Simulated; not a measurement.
Working through a convergence test of the plane-wave cutoff of Li2CuO2, space group C2/m

Program: an electronic-structure code through its Python package.

Interactive session:
```pycon
>>> import dft as az
>>> from tabulate import tabulate
>>> lattice = az.Lattice.of(
...     (3.251525, -1.434435, 0.0),
...     (3.251525, 1.434435, 0.0),
...     (-1.210571, 0.0, 5.154454),
... )
>>> sites = [
...     ("Li", (0.172008, 0.172008, 0.646616)),
...     ("Li", (0.827992, 0.827992, 0.353384)),
...     ("Cu", (0.5, 0.5, 0.0)),
...     ("O", (0.105455, 0.105455, 0.25683)),
...     ("O", (0.894545, 0.894545, 0.74317)),
... ]
>>> crystal = az.Crystal(lattice=lattice)
>>> for symbol, position in sites:
...     crystal = crystal.atom(symbol, position)
...
>>> crystal.resolved().sites[-1]
Site(symbol='O', position=(0.894545, 0.894545, 0.74317), moment=None, axis=None, held=None, saved=None)
>>> calculation = (
...     crystal.calculation()
...     .occupations("fermi_dirac")
...     .functional(az.Functional.LDA)
...     .kpoints(density=3.8)
... )
>>> rows = []
>>> for value in [250, 300, 350, 400, 450]:
...     summary = calculation.basis(value).run().report
...     rows.append((value, summary["free_energy_ev"] / len(summary["lattice"]["sites"]), summary["n_iterations"], summary["n_pw"]))
...
DeckWarning: basis.ecutwfc = 250 eV is below the records' recommended 420 eV, and the density's cutoff is lower with it unless basis.ecutrho_ratio is high enough to keep the records' density cutoff: compare with a run at a higher cutoff
DeckWarning: basis.ecutwfc = 300 eV is below the records' recommended 420 eV, and the density's cutoff is lower with it unless basis.ecutrho_ratio is high enough to keep the records' density cutoff: compare with a run at a higher cutoff
DeckWarning: basis.ecutwfc = 350 eV is below the records' recommended 420 eV, and the density's cutoff is lower with it unless basis.ecutrho_ratio is high enough to keep the records' density cutoff: compare with a run at a higher cutoff
DeckWarning: basis.ecutwfc = 400 eV is below the records' recommended 420 eV, and the density's cutoff is lower with it unless basis.ecutrho_ratio is high enough to keep the records' density cutoff: compare with a run at a higher cutoff
>>> print(tabulate(rows, headers=["cutoff (eV)", "F/atom (eV)", "iterations", "plane waves"], floatfmt=".4f", tablefmt="simple"))
  cutoff (eV)    F/atom (eV)    iterations    plane waves
-------------  -------------  ------------  -------------
          250     -1612.9907             9            427
          300     -1614.0141             9            551
          350     -1614.2320             9            725
          400     -1614.2739             9            879
          450     -1614.2815             9           1021
>>> for row in rows[:-1]:
...     shift = 1000 * (row[1] - rows[-1][1])
...     print(f"{row[0]}: {shift:+.2f} meV/atom" + ("  (within 2 meV)" if abs(shift) < 2 else ""))
...
250: +1290.83 meV/atom
300: +267.40 meV/atom
350: +49.57 meV/atom
400: +7.63 meV/atom
```

The cell holds an odd number of electrons and is run without spin, so a magnetic state may lie lower. The mesh is modest for a metal, so energies can be off by several to tens of meV an atom and pressures by half a GPa or more; differences at equal mesh fare better. Without a Hubbard U or exact exchange, semilocal functionals often make such 3d compounds metallic or too weakly gapped. This cell is a computed structure, which may not be the phase found in nature. Warnings are shown shortened and without file and line. Shifts are counted from the last row, which is itself no proven limit. Hardware and time: 36 s on 1 thread of Arm Neoverse V1, with other jobs on the host, peak memory 0.48 GiB.
